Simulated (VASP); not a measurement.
# CrBr2 (C2/m) in VASP: settings compared, part 2 of 2

VASP 6.6.1.

## Step 3: Relaxation of cell and atoms, BEEF-vdW, collinear spin, ferromagnetic start

File INCAR:

```
PREC     = Accurate       # precision mode
ENCUT    = 600            # plane-wave cutoff, eV
EDIFF    = 1E-6           # SCF threshold, eV
ISMEAR   = -1             # smearing method
SIGMA    = 0.05           # smearing width, eV
LREAL    = F              # projectors in reciprocal space
LASPH    = T              # aspherical terms in the spheres
NELM     = 120            # most SCF steps
ALGO     = Normal         # electronic algorithm
ISIF     = 3              # what is computed and relaxed
LWAVE    = F              # write WAVECAR
LCHARG   = F              # write CHGCAR
ISPIN    = 2              # spin polarisation
MAGMOM   = 0 0 3          # initial moments
LORBIT   = 11             # projections on sites
LMAXMIX  = 4              # l up to which the mixer works
GGA      = BF             # functional
LUSE_VDW = T            
ZAB_VDW  = -1.8867      
IBRION   = 2              # ionic algorithm
NSW      = 60             # ionic steps
EDIFFG   = -0.02          # ionic threshold
```

File KPOINTS:

```
regular mesh
0
Gamma
  6 6 3
```

File POSCAR:

```
CrBr2
1.0
    3.7446690000     -1.8310550000      0.0000000000
    3.7446690000      1.8310550000      0.0000000000
   -0.7268470000      0.0000000000      6.4659460000
Br Cr
2 1
Direct
    0.3542260000      0.3542260000      0.7667720000
    0.6457740000      0.6457740000      0.2332280000
    0.0000000000      0.0000000000      0.0000000000
```

Potentials or basis: VASP PAW PBE potentials, release 64 (Br, Cr_pv).

On the command line:

```
> cat potpaw_PBE.64/Br/POTCAR potpaw_PBE.64/Cr_pv/POTCAR > POTCAR
> mpirun -np 1 vasp_std > vasp.out
```

OUTCAR:

```text
PREC = Accurate
   ENCUT = 600
   EDIFF = 1E-6
   ISMEAR = -1
   LREAL = F
   LASPH = T
   NELM = 120
   ISIF = 3
   ISPIN = 2
   LORBIT = 11
   GGA = BF
   IBRION = 2
   NSW = 60
   EDIFFG = -0.02

 ion  position               nearest neighbor table
   1  0.354  0.354  0.767-   3 2.55   3 2.55
   2  0.646  0.646  0.233-   3 2.55   3 2.55
   3  0.000  0.000  0.000-   2 2.55   2 2.55   1 2.55   1 2.55

  LATTYP: Found a base centered monoclinic cell.
 ALAT       =     7.4893380000
 B/A-ratio  =     0.4889764623
 C/A-ratio  =     0.8687911734
 COS(beta)  =    -0.1117079729

  Lattice vectors:

 A1 = (   3.7446690000,  -1.8310550000,   0.0000000000)
 A2 = (   3.7446690000,   1.8310550000,   0.0000000000)
 A3 = (  -0.7268470000,   0.0000000000,   6.4659460000)

Analysis of symmetry for initial positions (statically):
=====================================================================
 Subroutine PRICEL returns:
 Original cell was already a primitive cell.
[... 516 lines left out ...]
 cond. band min:       2.2548769136   @ k =  -0.3333   0.3333   0.0000
 fundamental gap:      0.7133023514
 Fermi energy:         1.8856975010

 spin component 1

 k-point     1 :       0.0000    0.0000    0.0000
  band No.  band energies     occupation
      1     -42.8055      1.00000
      2     -42.8040      1.00000
      3     -42.4802      1.00000
      4     -14.0131      1.00000
      5     -13.4724      1.00000
      6      -3.5568      1.00000
[... 517 lines left out ...]
     18       6.5929      0.00000
     19       7.5579      0.00000

 [... further k-points ...]

 spin component 2

 k-point     1 :       0.0000    0.0000    0.0000
  band No.  band energies     occupation
      1     -39.2108      1.00000
      2     -39.2062      1.00000
      3     -38.2600      1.00000
      4     -14.0152      1.00000
      5     -13.5104      1.00000
      6      -3.2355      1.00000
[... 553 lines left out ...]
  energy  without entropy=       -8.5095814866  energy(sigma->0) =       -8.50963073

Total vdW correction in eV:      4.7673939

 reached required accuracy - stopping structural energy minimisation

 total charge

# of ion       s       p       d       tot
------------------------------------------
    1        1.633   3.284   0.018   4.935
    2        1.633   3.284   0.018   4.935
    3        0.221   6.131   4.116  10.467
--------------------------------------------------
tot          3.486  12.699   4.152  20.338

 magnetization (x)

# of ion       s       p       d       tot
------------------------------------------
    1       -0.001  -0.043   0.008  -0.036
    2       -0.001  -0.043   0.008  -0.036
    3        0.079   0.028   3.644   3.751
--------------------------------------------------
tot          0.077  -0.059   3.660   3.679
```

CONTCAR:

```text
CrBr2
   1.00000000000000
     3.7737414900071844   -1.8511360124542835    0.0015155284679497
     3.7737414900071844    1.8511360124542835    0.0015155284679497
    -0.7299842225688664    0.0000000000000000    6.5025509782684408
  Br              Cr
     2     1
Direct
     0.3549285446877250    0.3549285446877250    0.7672670902690717
     0.6450714553122751    0.6450714553122751    0.2327329097309282
     0.0000000000000000    0.0000000000000000    0.0000000000000000

  0.00000000E+00  0.00000000E+00  0.00000000E+00
  0.00000000E+00  0.00000000E+00  0.00000000E+00
  0.00000000E+00  0.00000000E+00  0.00000000E+00
```

It took 40 min on 1 thread of AMD EPYC, shared host; peak memory 0.71 GiB.

Results:

```
Free energy                                           : -8.5097 eV
Relaxed volume                                        : 30.28 Å³/atom
Relaxed cell                                          : a = 4.203 Å, b = 4.203 Å, c = 6.543 Å, α = 95.73°, β = 95.73°, γ = 52.26°
Space group after relaxing (to 0.05 Å)                : C2/m (No. 12)
Energy gained by relaxing                             : 1.8 meV/atom
Ionic steps                                           : 9
Pressure after relaxing                               : 0.0 GPa
Largest force after relaxing                          : 0.012 eV/Å
Band gap on the k mesh                                : 0.71 eV, indirect (least direct gap 0.86 eV)
Net moment                                            : 4.00 μB per cell
Site moments                                          : Br -0.04; Cr +3.75 μB
Valence electrons inside the program's atomic spheres : Br 4.93; Cr 10.47
```

Forces on the atoms (eV/Å):
```
Br   0.009  0.000  0.008
Br  -0.009  0.000 -0.008
Cr   0.000  0.000  0.000
```

Step by step:
```tsv
step	energy change (eV)	largest force (eV/Å)	pressure (GPa)	volume (Å³)
1	0.0000	0.1062	0.83	88.67
2	-0.0041	0.0952	-0.24	90.64
3	-0.0047	0.0431	0.03	90.10
4	-0.0047	0.0408	0.04	90.07
5	-0.0035	0.0337	0.42	89.37
6	-0.0047	0.0376	0.07	90.04
7	-0.0049	0.0290	0.08	90.17
8	-0.0052	0.0059	0.04	90.56
9	-0.0053	0.0120	0.01	90.85
```

Final structure:
```
CELL_PARAMETERS angstrom
3.77374 -1.85114 0.00152
3.77374 1.85114 0.00152
-0.72998 0.00000 6.50255
ATOMIC_POSITIONS crystal
Br 0.35493 0.35493 0.76727
Br 0.64507 0.64507 0.23273
Cr 0.00000 0.00000 0.00000
```

Caveat: the PAW data sets were made with another functional, which shifts forces and pressure a little; an odd mesh through Γ misses points on the zone boundary, where band edges often lie.
